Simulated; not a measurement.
LaGe: the change of energy above given cell and pressure with volume ratio

All results are calculated. Plane-wave density functional theory, PAW datasets, Gaussian smearing 0.05 eV: equation of state, the given cell scaled in volume with shape and atoms relaxed at each volume.

The cell before it is scaled or strained (space group Cmcm, No. 63):
```
CELL_PARAMETERS angstrom
2.29370 -6.94880 0.00000
2.29370 6.94880 0.00000
0.00000 0.00000 6.78060
ATOMIC_POSITIONS crystal
La 0.95300 0.04700 0.75000
La 0.04700 0.95300 0.25000
La 0.77430 0.22570 0.25000
La 0.22570 0.77430 0.75000
Ge 0.59890 0.40110 0.55460
Ge 0.40110 0.59890 0.05460
Ge 0.40110 0.59890 0.44540
Ge 0.59890 0.40110 0.94540
```

Settings of every row: paw set soft_2; functional PBE; spin treatment none; moment partition spheres; spin axis none; wave cutoff 420 eV; k mesh 8x8x4; symmetry use detected.

Atom hubbard u: 0 on all atoms.

```
row  volume ratio  V (Å³/atom)  energy above given cell (meV per atom)  pressure (GPa)
  1         0.945       25.532                                       ?               ?
  2          0.96       25.937                                    8.87           2.724
  3          0.98       26.478                                    2.14           1.297
  4             1       27.018                                       0          -0.003
  5          1.02       27.559                                    2.02          -1.179
  6          1.04       28.099                                    7.78          -2.228
  7          1.07       28.909                                   22.52          -3.586
  8           1.1        29.72                                   43.48          -4.696
```

Question: what energy above given cell and pressure should row 1 give?

Worked fit of energy above given cell. Take u = (V_r/V)^(2/3) − 1 with V_r = 27.559 Å³ an atom, which is twice the finite (Eulerian) strain; such expansions in the strain, on which the Birch-Murnaghan equation of state is built, carry the rest volume and the bulk modulus. The shown rows have u = 0.04127, 0.02704, 0.0133, 0, -0.01285, -0.03138, -0.04908. Least squares give energy above given cell = 2.045 − 303.62 × u + 11210.8 × u² + 3905 × u³ meV per atom; a parabola predicts inner rows, each left out in turn, worse (root mean square 0.11 against 0.041 meV per atom). The rows lie off it by -0.01, 0.03, 0.00, -0.02, -0.01, 0.03, -0.01. Its lowest point lies at u = 0.0134, or V = 27.01 Å³ an atom, and the curvature there gives the bulk modulus with shape and atoms relaxed, B = (4/9)(1 + u)² E″(u)/V = 61.6 GPa. The withheld row has u = 0.05225, so the fit gives 2.045 − 303.62 × (0.05225) + 11210.8 × (0.05225)² + 3905 × (0.05225)³ = 17.34 meV per atom.

The calculation gave 17.21 meV per atom. The fit lies 0.13 meV per atom (0.3 % of the column's range) above it; its largest miss of a shown row is 0.03 meV per atom. This row lies beyond the range of the fit.

Worked fit of pressure. Take u = (V_r/V)^(2/3) − 1 with V_r = 27.559 Å³ an atom, which is twice the finite (Eulerian) strain; such expansions in the strain, on which the Birch-Murnaghan equation of state is built, carry the rest volume and the bulk modulus. The shown rows have u = 0.04127, 0.02704, 0.0133, 0, -0.01285, -0.03138, -0.04908. Least squares give pressure = −1.1774 + 85.07 × u + 249.34 × u² − 476.7 × u³ GPa; a parabola predicts inner rows, each left out in turn, worse (root mean square 0.012 against 0.0016 GPa). The rows lie off it by -0.001, 0.001, 0.000, -0.002, 0.000, 0.001, 0.000. The pressure vanishes at u = 0.0133, or V = 27.02 Å³ an atom, and there the bulk modulus with shape and atoms relaxed is B = −V dP/dV = (2/3)(1 + u) dP/du = 61.8 GPa. The withheld row has u = 0.05225, so the fit gives −1.1774 + 85.07 × (0.05225) + 249.34 × (0.05225)² − 476.7 × (0.05225)³ = 3.880 GPa.

The calculation gave 3.884 GPa. The fit lies 0.004 GPa (0.047 % of the column's range) below it; its largest miss of a shown row is 0.002 GPa. This row lies beyond the range of the fit.

Wall-clock times with 8 atoms in the input, where recorded: PBE fixed-volume relaxation (7 runs), 42 to 86 s each; PBE single point, 62 s. They ran on 4 threads of Intel Xeon Platinum 8488C (Sapphire Rapids). Launch command: `dft run input.yaml --threads 4 --pin off --max-ram 8192MiB --backend cpu --events-out ev --progress --plain --runs-dir out`. This isn't a like-for-like benchmark. The hosts were shared, so the times are rough. The program was a development build.
